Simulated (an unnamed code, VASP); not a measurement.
# CuO (Tenorite): VASP beside the unnamed code

```
CELL_PARAMETERS angstrom
2.11246 -2.11600 0.16573
2.11246 2.11600 0.16573
-0.40607 0.00000 5.17832
ATOMIC_POSITIONS crystal
Cu 0.00000 0.50000 0.00000
Cu 0.50000 0.00000 0.50000
O 0.49999 0.50001 0.25000
O 0.50001 0.49999 0.75000
```

Alike in both runs: task relaxation of shape and atoms at fixed volume; functional PBE; k mesh 12 × 12 × 8; occupations gaussian, width 0.05 eV; no spin polarisation.

```csv
,VASP,unnamed code
version,VASP 6.6.1,unnamed code
potentials or method,"VASP PAW PBE potentials, release 64 (Cu, O)","scalar-relativistic, plane waves, PAW"
plane-wave cutoff (eV),600,420
valence electrons in the cell,34,50
```

```tsv
	VASP	unnamed code	unnamed code less VASP
gap on the k mesh at the Fermi level, each at its own relaxed structure (eV)	none	none	-
relaxed volume (Å³/atom)	11.64	11.64	0.000
relaxed cell length with the largest relative difference (Å)	5.178	5.170	-0.0085
```

A gap of «none» marks a metal or a gap that the smearing closes. The two sets of potentials don't hold the same shells in valence.

Caveats: the run has no spin polarisation; semilocal functionals often make such compounds metallic where correlation or magnetic order opens a gap, which also shifts bond lengths. With open d or f shells a metallic result of PBE can be an artefact of self-interaction; +U or a hybrid may open a gap.

How long it took:

- unnamed code: 26 s of wall time on 1 thread of an AMD EPYC 9R45 (Zen 5), started by `dft run input.yaml --threads 1 --pin off --max-ram 2560MiB --backend cpu --events-out ev --progress --plain --runs-dir out`.

Each time is that of a single run on a shared host, so it is rough. The unnamed code's time covers its whole relaxation, of 4 steps. The unnamed code was a development build. These times show the scale of the cost.
